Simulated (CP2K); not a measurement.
# SnS (Herzenbergite) (P1) in CP2K: notebook, part 2 of 2

CP2K 2026.2. The steps go on from the part before.

### 4 Single point, PBE (atoms moved at random, drawn with an rms of 0.02 Å)

sns_scf.inp

```
&GLOBAL
  PROJECT sns_scf
  RUN_TYPE ENERGY_FORCE
  PRINT_LEVEL LOW
&END GLOBAL
&FORCE_EVAL
  METHOD QS
  STRESS_TENSOR ANALYTICAL
  &DFT
    BASIS_SET_FILE_NAME BASIS_MOLOPT_UZH
    POTENTIAL_FILE_NAME POTENTIAL_UZH
    &MGRID
      CUTOFF 500
      REL_CUTOFF 60
      NGRIDS 4
    &END MGRID
    &QS
      METHOD GAPW_XC
      EPS_DEFAULT 1.0E-9
    &END QS
    &KPOINTS
      SCHEME MONKHORST-PACK 7 7 7
      GAMMA_CENTERED T
      SYMMETRY T
      SYMMETRY_BACKEND SPGLIB
    &END KPOINTS
    &SCF
      SCF_GUESS ATOMIC
      EPS_SCF 1.0E-6
      MAX_SCF 100
      ADDED_MOS 14
      CHOLESKY OFF
      EPS_EIGVAL 1.0E-7
      &DIAGONALIZATION ON
        ALGORITHM STANDARD
      &END DIAGONALIZATION
      &MIXING ON
        METHOD BROYDEN_MIXING
        ALPHA 0.4
        BETA 1.5
        NBUFFER 8
      &END MIXING
      &SMEAR ON
        METHOD FERMI_DIRAC
        ELECTRONIC_TEMPERATURE [K] 580.226
      &END SMEAR
    &END SCF
    &XC
      &XC_FUNCTIONAL
        &GGA_X_PBE
        &END GGA_X_PBE
        &GGA_C_PBE
        &END GGA_C_PBE
      &END XC_FUNCTIONAL
    &END XC
    &PRINT
      &KPOINTS ON
      &END KPOINTS
      &MULLIKEN ON
      &END MULLIKEN
      &MO ON
        ENERGIES T
        OCCUPATION_NUMBERS T
        &EACH
          QS_SCF 0
        &END EACH
        ADD_LAST NUMERIC
      &END MO
      &E_DENSITY_CUBE ON
        STRIDE 2
      &END E_DENSITY_CUBE
      &V_HARTREE_CUBE ON
        STRIDE 2
      &END V_HARTREE_CUBE
    &END PRINT
  &END DFT
  &SUBSYS
    &CELL
      A 6.1032021104 0.0000000000 0.0000000000
      B -4.6936220499 3.9011521443 0.0000000000
      C 0.0000000000 0.0000000000 4.1770000000
      PERIODIC XYZ
    &END CELL
    &COORD
      SCALED
      Sn  0.1205880000 0.8780640000 0.7479650000
      Sn  0.8813730000 0.1223300000 0.2505100000
      S   0.3517470000 0.6541510000 0.7492280000
      S   0.6561730000 0.3538080000 0.2477190000
    &END COORD
    &KIND Sn
      BASIS_SET TZVP-MOLOPT-PBE-GTH-q4
      POTENTIAL GTH-PBE-q4
      LEBEDEV_GRID 110
      RADIAL_GRID 80
    &END KIND
    &KIND S
      BASIS_SET TZVP-MOLOPT-PBE-GTH-q6
      POTENTIAL GTH-PBE-q6
      LEBEDEV_GRID 110
      RADIAL_GRID 80
    &END KIND
    &PRINT
      &ATOMIC_COORDINATES ON
      &END ATOMIC_COORDINATES
      &CELL ON
      &END CELL
    &END PRINT
  &END SUBSYS
  &PRINT
    &FORCES ON
    &END FORCES
    &STRESS_TENSOR ON
    &END STRESS_TENSOR
  &END PRINT
&END FORCE_EVAL
```

Potentials or basis: POTENTIAL_UZH Sn GTH-PBE-q4, S GTH-PBE-q6; TZVP-MOLOPT-PBE-GTH basis.

On the command line:

```bash
> OMP_NUM_THREADS=1 cp2k.psmp -i sns_scf.inp -o sns_scf.out
```

sns_scf.out:

```text

 CP2K| version string:                                       CP2K version 2026.2
 CP2K| Input file name                                               sns_scf.inp

 GLOBAL| Force Environment number                                              1
 GLOBAL| Basis set file name                                    BASIS_MOLOPT_UZH
 GLOBAL| Potential file name                                       POTENTIAL_UZH
 GLOBAL| MM Potential file name                                     MM_POTENTIAL
 GLOBAL| Coordinate file name                                      __STD_INPUT__
 GLOBAL| Method name                                                        CP2K
 GLOBAL| Project name                                                    sns_scf
 GLOBAL| Run type                                                   ENERGY_FORCE
 GLOBAL| FFT library                                                       FFTW3
[... 8 lines left out ...]
 GLOBAL| CPU model name                                                  UNKNOWN

 CELL| Volume [angstrom^3]:                                            99.452365
 CELL| Vector a [angstrom]:       6.103     0.000     0.000   |a| =     6.103202
 CELL| Vector b [angstrom]:      -4.694     3.901     0.000   |b| =     6.103202
 CELL| Vector c [angstrom]:       0.000     0.000     4.177   |c| =     4.177000
 CELL| Angle (b,c), alpha [degree]:                                    90.000000
 CELL| Angle (a,c), beta  [degree]:                                    90.000000
 CELL| Angle (a,b), gamma [degree]:                                   140.267987
 CELL| Numerically orthorhombic:                                              NO
 CELL| Periodicity                                                           XYZ

 CELL_REF| Volume [angstrom^3]:                                        99.452365
 CELL_REF| Vector a [angstrom     6.103     0.000     0.000   |a| =     6.103202
[... 601 lines left out ...]

 The electron density is written in Cube    file format to the file:

 sns_scf-ELECTRON_DENSITY-1_0.cube

 !-----------------------------------------------------------------------------!
                     Mulliken Population Analysis

 #  Atom  Element  Kind  Atomic population                           Net charge
       1     Sn       1          3.338667                              0.661333
       2     Sn       1          3.337421                              0.662579
       3     S        2          6.661796                             -0.661796
       4     S        2          6.662117                             -0.662117
 # Total charge                             20.000000                 -0.000000

 !-----------------------------------------------------------------------------!

 ENERGY| Total FORCE_EVAL ( QS ) energy [hartree]            -27.468355300733947

 FORCES| Atomic forces [hartree/bohr]
 FORCES|   Atom     x               y               z               |f|
 FORCES|      1  4.03979238E-03 -1.61650318E-03  1.25755974E-04   4.35302419E-03
 FORCES|      2 -4.77370015E-03  1.70917473E-03 -2.92280912E-05   5.07053702E-03
 FORCES|      3  2.25795454E-03 -4.92671501E-04 -2.51538833E-04   2.32472701E-03
 FORCES|      4 -1.52425808E-03  4.00173675E-04  1.54615541E-04   1.58347959E-03
 FORCES| Sum    -2.11311114E-07  1.73727868E-07 -3.95408884E-07
 FORCES| Total atomic force                                       4.80813835E-07

 STRESS| Analytical stress tensor [bar]
 STRESS|                        x                   y                   z
 STRESS|      x        1.10487587931E+04  -7.21958186178E+03  -2.00146240285E+02
 STRESS|      y       -7.21958186178E+03  -6.74655197384E+03   6.48621111681E+01
 STRESS|      z       -2.00146240285E+02   6.48621111681E+01  -7.81380693752E+03
 STRESS| 1/3 Trace                                            -1.17053337275E+03
 STRESS| Determinant                                           9.90134479163E+11

 STRESS| Eigenvectors and eigenvalues of the analytical stress tensor [bar]
 STRESS|                        1                   2                   3
 STRESS| Eigenvalues  -9.30713141800E+03  -7.81584910532E+03   1.36113804051E+04
 STRESS|      x           0.334298195521      0.007957541764      0.942433761068
 STRESS|      y           0.942459411540     -0.006928267488     -0.334248794626
 STRESS|      z           0.003869634443      0.999944336770     -0.009815767447
```

Results:

- Free energy: -747.4520 eV
- Pressure: -0.1 GPa
- Largest force: 0.261 eV/Å
- Band gap on the k mesh: 0.87 eV, indirect (least direct gap 0.98 eV)
- Mulliken charges: Sn +0.66; S -0.66 e

Forces in eV/Å, atoms in the order of the input:
```
Sn   0.208 -0.083  0.006
Sn  -0.245  0.088 -0.002
S    0.116 -0.025 -0.013
S   -0.078  0.021  0.008
```

Levels at points of the mesh, in eV from the valence-band top:
```csv
k point,band 7,band 8,band 9,band 10,band 11,band 12,band 13,band 14
"(0.00, 0.00, 0.00)",-3.06,-2.16,-1.69,-0.51,4.02,4.28,4.55,4.63
```

Caveat: Mulliken charges move with the basis; spin-orbit coupling is left out, which moves the levels of the heavy elements; an odd mesh through Γ misses points on the zone boundary, where band edges often lie; the cell was measured hot, at 905 K; the basis of atomic orbitals isn't converged, which shifts pressures, moduli and gaps.

### 5 The runs side by side

```tsv
quickstep method	CUTOFF of the grids	gap on the mesh (eV)	pressure (GPa)	largest force (eV/Å)
GPW	450 Ry	0.87	-0.1	0.26
GAPW	500 Ry	0.87	-0.1	0.26
GAPW_XC	500 Ry	0.87	-0.1	0.26
```

Alike in all rows: task single point; level PBE; potentials or basis POTENTIAL_UZH Sn GTH-PBE-q4, S GTH-PBE-q6; TZVP-MOLOPT-PBE-GTH basis; no spin polarisation; cell atoms moved at random, drawn with an rms of 0.02 Å; k mesh 7 × 7 × 7; smearing fermi-dirac 0.05 eV.

Caveats: spin-orbit coupling is left out, which moves the levels of the heavy elements; an odd mesh through Γ misses points on the zone boundary, where band edges often lie; the cell was measured hot, at 905 K; the basis of atomic orbitals isn't converged, which shifts pressures, moduli and gaps.

Absolute energies hang on the potentials; compare differences alone.
